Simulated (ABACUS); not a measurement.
The system is SiTe2.

```
CELL_PARAMETERS angstrom
3.80047 0.00000 0.00000
-1.90024 3.29130 0.00000
0.00000 0.00000 7.07909
ATOMIC_POSITIONS crystal
Te 0.66667 0.33333 0.22659
Te 0.33333 0.66667 0.77341
Si 0.00000 0.00000 0.00000
```

The cell comes from a database or a generator and needn't be the stable form of this composition.

```yaml
Program: ABACUS 3.10.1
Task: single point
Functional: PBE
Potentials_or_basis: PseudoDojo NC SR 0.4.1 PBE standard
Cutoff: 1361 eV
Density_cutoff: 5442 eV
Basis: DZP LCAO (the cutoffs set its grid)
k_mesh: 8 × 8 × 4
Occupations: fermi-dirac, width 0.05 eV
Spin: no spin polarisation
```

On this cell: pressure 1.9 GPa; largest force 0.443 eV/Å; band gap on the k mesh none (metal or under the smearing width).

The same run follows on a disturbed copy (atoms moved at random, drawn with an rms of 0.05 Å):

```
Te Si
1.0
     3.80047    0.00000    0.00000
    -1.90024    3.29130    0.00000
     0.00000    0.00000    7.07909
Te Si
2 1
Cartesian
  1.9510 1.1342 1.6249
  -0.0483 2.1727 5.4675
  0.0032 0.0154 -0.0032
```

Problem. What changes?

Solution. The energy (extrapolated to zero smearing) moves by +0.7 meV/atom; pressure 1.6 GPa; largest force 0.417 eV/Å; band gap on the k mesh none (metal or under the smearing width).

Forces on the atoms (eV/Å):
```
Te  -0.168 -0.083  0.252
Te   0.183  0.128 -0.352
Si  -0.015 -0.045  0.100
```

Stress tensor (GPa, compression positive):
```
 1.16 -0.49 -0.95
-0.49  1.74 -0.57
-0.95 -0.57  1.87
```

Caveats: the atomic orbitals were generated for these runs and aren't a published set; the basis of atomic orbitals isn't converged, which shifts pressures, moduli and gaps; this functional lacks dispersion, which binds the layers, so the pressure and a relaxed spacing across them are unreliable (some runs).

Timing: of two timed runs behind this (PBE single point; inputs of 3 atoms), the shorter needed 6.8 s of wall time and the longer 9.1 s, on 4 MPI ranks of AMD EPYC 7B13 (Zen 3). Launch command: `OMP_NUM_THREADS=1 mpirun -np 4 abacus > log`. The hosts were shared with other jobs, which can slow a run.
